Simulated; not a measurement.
Input and command of a calculation (plane waves; scalar-relativistic PAW potentials unless the input names others):

```yaml
crystal:
  lattice:
    - [2.5305027254, 0.0, 0.0]
    - [-1.2652513627, 2.1914796445, 0.0]
    - [0.0, 0.0, 25.2597111201]
  atoms:
    - { symbol: Cu, position: [0.6666666667, 0.3333333333, 0.3365042442] }
    - { symbol: Cu, position: [0.3333333333, 0.6666666667, 0.4182521221] }
    - { symbol: Cu, position: [0.6666666667, 0.3333333333, 0.4994989523] }
    - { symbol: Cu, position: [0.3333333333, 0.6666666667, 0.5807639012] }
    - { symbol: Cu, position: [0.6666666667, 0.3333333333, 0.6618412688] }
basis:
  ecutwfc: 500
kpoints:
  mp_grid: { grid: [12, 12, 1] }
  KSPACING: 60
hamiltonian:
  xc: r2scan
scf:
  occupations: { method: gaussian, width: 0.1 }
  max_iter: 75
output:
  forces: true
  eigenvalues: true
efield:
  axis: 3
  dipole_correction: true
  ramp_width: 0.04
```

```bash
dft run input.yaml --threads 2 --pin off --max-ram 5120MiB --backend cpu --events-out ev --progress --plain --runs-dir out
```

**Question.** What is wrong with this input?

**Answer.** The program refuses it, because of a keyword of another program (kpoints.KSPACING: not typed → 60). Without that key it is accepted.

Abridged log:
```
Error: YAML parse error: error: line 16 column 3: unknown field `KSPACING`, expected one of mp_grid, list, band_path, initial_grid, further_shifts
  --> <input>:16:3
   |
14 | kpoints:
15 |   mp_grid: { grid: [12, 12, 1] }
16 |   KSPACING: 60
   |   ^ unknown field `KSPACING`, expected one of mp_grid, list, band_path, initial_grid, further_shifts
17 | hamiltonian:
18 |   xc: r2scan
   |
```